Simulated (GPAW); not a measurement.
# ZrSe2 (P-3m1) in GPAW: a series of runs, part 2 of 3

GPAW 26.7.0. Earlier steps stand in the parts before.

**3. Band structure, TASK, spin-orbit coupling, no magnetisation**

Contents of run.py:

```python
import numpy as np
from ase.dft.bandgap import bandgap
from ase.io import read, write
from ase.units import GPa
from gpaw import GPAW, PW
from gpaw.spinorbit import soc_eigenstates

atoms = read('POSCAR')

calc = GPAW(mode=PW(600),
            xc='MGGA_X_TASK+LDA_C_PW',
            kpts={'size': (6, 6, 3), 'gamma': True},
            occupations={'name': 'fermi-dirac', 'width': 0.05},
            nbands=24,
            convergence={'density': 1e-05, 'energy': 1e-05},
            maxiter=150,
            txt='gpaw.txt')
atoms.calc = calc
energy = atoms.get_potential_energy()
forces = atoms.get_forces()
stress = atoms.get_stress()
calc.write('gs.gpw')
write('result.traj', atoms)
print(f'Energy: {energy:.6f} eV')
print('Forces (eV/A):')
print(forces.round(4))
print('Stress (GPa):', (stress / GPa).round(3))
print('Fermi level:', round(calc.get_fermi_level(), 4), 'eV')
print(f'Gap: {bandgap(calc)[0]:.4f} eV, direct: {bandgap(calc, direct=True)[0]:.4f} eV')

path = atoms.cell.bandpath('GMKGALHA,LM,KH', npoints=80, eps=1e-4)
bs_calc = calc.fixed_density(kpts=path, symmetry='off', nbands=39,
                             convergence={'bands': 'CBM+6.0', 'eigenstates': 1e-6}, txt='bands.txt')
bs = bs_calc.band_structure()
bs.write('bs.json')
print(f'Gap on the path: {bandgap(bs_calc)[0]:.4f} eV')

soc = soc_eigenstates(bs_calc, theta=0, phi=0, ignore_xc_potential=True)
np.savetxt('soc_bands.dat', soc.eigenvalues(), fmt='%.4f')
mesh = soc_eigenstates('gs.gpw', theta=0, phi=0, ignore_xc_potential=True)
np.savetxt('soc_mesh.dat', mesh.eigenvalues(), fmt='%.4f')
print('Fermi level with spin-orbit coupling:', round(mesh.fermi_level, 4), 'eV')
```

Contents of POSCAR:

```
ZrSe2
1.0
    3.7980000000      0.0000000000      0.0000000000
   -1.8990000000      3.2891644836      0.0000000000
    0.0000000000      0.0000000000      6.1920000000
Zr Se
1 2
Direct
    0.0000000000      0.0000000000      0.0000000000
    0.6666666667      0.3333333333      0.7500000000
    0.3333333333      0.6666666667      0.2500000000
```

Potentials or basis: GPAW PAW data sets (gpaw-data 1.2.1), pw.

On the command line:

```sh
$ OMP_NUM_THREADS=1 python run.py
```

gpaw.txt:

```text
__  _  _
 | _ |_)|_||  |
 |__||  | ||/\| - 26.7.0

Input parameters:
  mode=PW(ecut=600.0),
  convergence={'density': 1e-05, 'energy': 1e-05},
  kpts=MonkhorstPack(size=(6, 6, 3), gamma=True),
  maxiter=150,
  nbands=24,
  occupations=Occupations(name='fermi-dirac', width=0.05),
  xc=XC(name='MGGA_X_TASK+LDA_C_PW')

Diagonalizing LCAO Hamiltonian
Converting LCAO to pw mode

            Se

        Se

       Zr

Atoms  # Å, Bohr magnetons
|   | symbol |         x |        y |        z |    initial magnetic moments |
|---|--------|-----------|----------|----------|-----------------------------|
| 0 |     Zr |  0.000000 | 0.000000 | 0.000000 | ( 0.0000,  0.0000,  0.0000) |
| 1 |     Se |  1.899000 | 1.096388 | 4.644000 | ( 0.0000,  0.0000,  0.0000) |
| 2 |     Se | -0.000000 | 2.192776 | 1.548000 | ( 0.0000,  0.0000,  0.0000) |

Unit cell  # Å
| periodic |         x |        y |        z |  lengths |     angles |
|----------|-----------|----------|----------|----------|------------|
|      yes |  3.798000 | 0.000000 | 0.000000 | 3.798000 |  90.000000 |
|      yes | -1.899000 | 3.289164 | 0.000000 | 3.798000 |  90.000000 |
|      yes |  0.000000 | 0.000000 | 6.192000 | 6.192000 | 120.000000 |

Number of symmetries: 12
Symmetry operations  # r_c * U_cc + t_c -> r_c
|    | kind |            matrix            |
|----|------|------------------------------|
|  0 |  σ   |  1, 1, 0,  0,-1, 0,  0, 0, 1 |
|  1 |  S6  |  1, 1, 0, -1, 0, 0,  0, 0,-1 |
|  2 |  E   |  1, 0, 0,  0, 1, 0,  0, 0, 1 |
|  3 |  C2  |  1, 0, 0, -1,-1, 0,  0, 0,-1 |
|  4 |  C2  |  0, 1, 0,  1, 0, 0,  0, 0,-1 |
|  5 |  C3  |  0, 1, 0, -1,-1, 0,  0, 0, 1 |
|  6 |  S6  |  0,-1, 0,  1, 1, 0,  0, 0,-1 |
|  7 |  σ   |  0,-1, 0, -1, 0, 0,  0, 0, 1 |
|  8 |  σ   | -1, 0, 0,  1, 1, 0,  0, 0, 1 |
|  9 |  i   | -1, 0, 0,  0,-1, 0,  0, 0,-1 |
| 10 |  C3  | -1,-1, 0,  1, 0, 0,  0, 0, 1 |
| 11 |  C2  | -1,-1, 0,  0, 1, 0,  0, 0,-1 |

BZ-sampling:
  Number of BZ points: 108
  Number of IBZ points: 17

  Monkhorst-Pack size: [6, 6, 3]
  Monkhorst-Pack shift: [0.08333333333333333, 0.08333333333333333, 0.0]

K-points  # in reciprocal-cell coordinates
|     |                                coordinates |     weight |
|-----|--------------------------------------------|------------|
|   0 | (  0.00000000,   0.00000000,   0.00000000) | 0.00925926 |
|   1 | (  0.00000000,   0.00000000,   0.33333333) | 0.01851852 |
|   2 | (  0.16666667,   0.00000000,  -0.33333333) | 0.05555556 |
|   3 | (  0.16666667,   0.00000000,   0.00000000) | 0.05555556 |
|   4 | (  0.16666667,   0.00000000,   0.33333333) | 0.05555556 |
|   5 | (  0.33333333,  -0.16666667,   0.00000000) | 0.05555556 |
|   6 | (  0.33333333,  -0.16666667,   0.33333333) | 0.11111111 |
|   7 | (  0.33333333,   0.00000000,  -0.33333333) | 0.05555556 |
|   8 | (  0.33333333,   0.00000000,   0.00000000) | 0.05555556 |
|   9 | (  0.33333333,   0.00000000,   0.33333333) | 0.05555556 |
| ... |                                            |            |
|  16 | (  0.50000000,   0.50000000,   0.33333333) | 0.05555556 |

Plane wave coefficients: 2595
Cutoff: 600.0 eV

Spin-components: 1 (collinear spins)
Bands:           24
Projectors:      16
Spin-degeneracy: 2
Datatype:        complex128

Parallelization:
  kpt:    1
  domain: 1
  band:   1

Density:
  Valence electrons: 24.0
  Components: 1
  Grid points: [24 24 35]
  Charge: 0.0  # |e|

Potential:
  Grid points: [24 24 35]

species:
  Zr:
    name:    Zirconium
    Z:       40.0
    valence: 12
    core:    28
    charge:  0.0  # [|e|]
    compensation charges:
      type: gauss
      rc: 0.40  # [Å]
      lmax: 2
    cutoffs:
      filter: 2.39  # [Å]
      core: 1.59  # [Å]
    projectors
    | kind |    occ | energy [eV] | rcut [Å] |
    |------|--------|-------------|----------|
    |   4s |  2.000 |     -54.478 |    1.323 |
    |   5s |  2.000 |      -4.438 |    1.323 |
    |   4p |  6.000 |     -32.467 |    1.334 |
    |   5p |  0.000 |      -1.470 |    1.334 |
    |   4d |  2.000 |      -3.600 |    1.244 |
    |    d |        |      23.611 |    1.244 |

    Using partial waves for Zr as LCAO basis

  Se:
    name:    Selenium
    Z:       34.0
    valence: 6
    core:    28
    charge:  0.0  # [|e|]
    compensation charges:
      type: gauss
      rc: 0.27  # [Å]
      lmax: 2
    cutoffs:
      filter: 1.77  # [Å]
      core: 2.67  # [Å]
    projectors
    | kind |    occ | energy [eV] | rcut [Å] |
    |------|--------|-------------|----------|
    |   4s |  2.000 |     -17.277 |    0.847 |
    |   4p |  4.000 |      -6.512 |    1.005 |
    |    s |        |       9.935 |    0.847 |
    |    p |        |      20.699 |    1.005 |
    |    d |        |       0.000 |    0.847 |

    Using partial waves for Se as LCAO basis

Reference energy: -230100.635496  # eV

eigensolver:
  PPCG
  Converge bands: occupied
  niter=2

density mixing:
  MSR1-Mixer
  Pratt-step length: 0.05
  Maximum mixing coefficient: 0.75
  Old densities: 10
  SVD Regularization: 0.005
  Good broyden scale: 1.0
  Trust region scale: 1.0
  Backstep threshold: 4.0
  History deletion threshold: 6.0
  Fourier metric: weight=20.0, sigma=0.015

occupation numbers:
  Fermi-Dirac:
    width: 0.0500  # eV

poisson solver:
  ecut: 4800.0  # eV

xc functional:
  name: MGGA_X_TASK+LDA_C_PW with 2 nearest neighbor stencil

convergence criteria:
- Maximum integral of absolute [dens]ity change: 1e-05 electrons / valence electron
- Maximum [total energy] change in last 3 cyles: 1e-05 eV / valence electron
- Maximum integral of absolute [eigenst]ate change: 4e-08 eV^2 / valence electron
maximum number of iterations: 150

SCF iterations
|iter     | |      energy | eigst |  dens |
|---------|-|-------------|-------|-------|
|iter:   1| |    3.230858 | +0.22 |       |
|iter:   2| |   22.326123 | -0.76 | -1.14 |
|iter:   3| |-137529.721689 | +4.97 | -1.00 |
|iter:   4| |    6.121516 | +1.66 | +1.27 |
|iter:   5| |   24.393254 | +1.25 | -0.18 |
|iter:   6| |   22.586675 | -0.63 | -1.31 |
|iter:   7| |   22.236005 | -1.20 | -1.45 |
|iter:   8| |   22.422787 | -2.37 | -1.23 |
|iter:   9| |   22.513241 | -2.24 | -1.41 |
|iter:  10| |   22.523274 | -2.96 | -1.76 |
|iter:  11| |   22.530838 | -3.31 | -1.93 |
|iter:  12| |   22.533188 | -3.49 | -2.26 |
|iter:  13| |   22.533186 | -4.15 | -2.87 |
|iter:  14| |   22.533192c| -5.46 | -3.19 |
|iter:  15| |   22.533189c| -6.01 | -3.60 |
|iter:  16| |   22.533188c| -7.21 | -4.41 |
|iter:  17| |   22.533188c| -7.88c| -4.78 |
|iter:  18| |   22.533188c| -7.94c| -5.32c|

Converged in 18 steps
Energy contributions relative to reference atoms: (reference = -230100.635496)

Energy contributions:
  Kinetic:          31.443865
  Coulomb:         -31.493662
  Zero:              0.314353
  External:          0.000000
  Xc:               22.268633
  Entropy:          -0.000001
  Spinorbit:         0.000000
  ----------------------------
  Free energy:      22.533188
  Extrapolated:     22.533188

dipole moment: (-6.933963, -12.009976, -22.609320)  # |e|*Ang

Fermi level: 5.826
Eigenvalues  # (at kpt = [0.000, 0.000, 0.000])
| band index |      eig [eV] | occ [0-2] |
|------------|---------------|-----------|
|          0 |       -47.298 |     2.000 |
|        ... |               |           |
|          4 |        -8.979 |     2.000 |
|          5 |        -7.569 |     2.000 |
|          6 |         0.481 |     2.000 |
|          7 |         2.323 |     2.000 |
|          8 |         2.323 |     2.000 |
|          9 |         5.187 |     2.000 |
[... 8 lines left out ...]
|         18 |        12.489 |     0.000 |
|         19 |        15.971 |     0.000 |
|        ... |               |           |
|         23 |        20.313 |     0.000 |

Gap: 1.196 eV
Transition (v -> c):
  (s=0, k=0, n=11, [0.00, 0.00, 0.00]) -> (s=0, k=16, n=12, [0.50, 0.50, 0.33])
Direct/indirect transitions are different
Direct gap: 1.763 eV
Transition at: (s=0, k=0, n=11, [0.00, 0.00, 0.00])

Forces  # eV/Ang
|        x |        y |        z |
|----------|----------|----------|
|  0.00000 | -0.00000 |  0.00000 |  # Zr   0
|  0.00000 |  0.00000 | -0.14215 |  # Se   1
| -0.00000 |  0.00000 |  0.14215 |  # Se   2

Stress tensor  # eV/Ang^3
|         x |         y |         z |
|-----------|-----------|-----------|
| -0.047750 |  0.000000 |  0.000000 |
|  0.000000 | -0.047750 |  0.000000 |
|  0.000000 |  0.000000 | -0.049970 |

# Writing to gs.gpw (mode='')
```

Wall time 4.5 min (1 thread of Arm Neoverse V2, shared host); peak memory 0.53 GiB.

Results:

* Free energy: 22.5332 eV
* Pressure: 7.8 GPa
* Largest force: 0.142 eV/Å
* Band gap on the k mesh: 1.06 eV, indirect (least direct gap 1.62 eV)
* Band gap along the path: 0.99 eV, indirect (least direct gap 1.62 eV)

Forces in eV/Å, atoms in the order of the input:
```
Zr   0.000  0.000  0.000
Se   0.000  0.000 -0.142
Se   0.000  0.000  0.142
```

Levels at the corners of the path, in eV from the valence-band top:
| point | band 21 | band 22 | band 23 | band 24 | band 25 | band 26 | band 27 | band 28 |
| --- | --- | --- | --- | --- | --- | --- | --- | --- |
| Γ | -0.04 | -0.04 | 0.00 | 0.00 | 1.62 | 1.62 | 1.63 | 1.63 |
| M | -2.31 | -2.31 | -1.55 | -1.55 | 1.18 | 1.18 | 3.17 | 3.17 |
| K | -2.51 | -2.51 | -1.94 | -1.94 | 2.39 | 2.39 | 3.19 | 3.19 |
| Γ | -0.04 | -0.04 | 0.00 | 0.00 | 1.62 | 1.62 | 1.63 | 1.63 |
| A | -0.51 | -0.51 | -0.21 | -0.21 | 1.60 | 1.60 | 1.61 | 1.61 |
| L | -1.39 | -1.39 | -1.06 | -1.06 | 0.99 | 0.99 | 3.15 | 3.15 |
| H | -2.28 | -2.28 | -2.23 | -2.23 | 2.45 | 2.45 | 2.88 | 2.88 |
| A | -0.51 | -0.51 | -0.21 | -0.21 | 1.60 | 1.60 | 1.61 | 1.61 |
| L | -1.39 | -1.39 | -1.06 | -1.06 | 0.99 | 0.99 | 3.15 | 3.15 |
| M | -2.31 | -2.31 | -1.55 | -1.55 | 1.18 | 1.18 | 3.17 | 3.17 |
| K | -2.51 | -2.51 | -1.94 | -1.94 | 2.39 | 2.39 | 3.19 | 3.19 |
| H | -2.28 | -2.28 | -2.23 | -2.23 | 2.45 | 2.45 | 2.88 | 2.88 |

Caveat: spin-orbit coupling was added after a scalar SCF, so levels and gaps hold it while energy, forces, pressure and moments don't; this program's spin-orbit splittings come out too wide for heavy elements; the PAW data sets were made with another functional, which shifts forces and pressure a little.

[end of part 2 of 3]
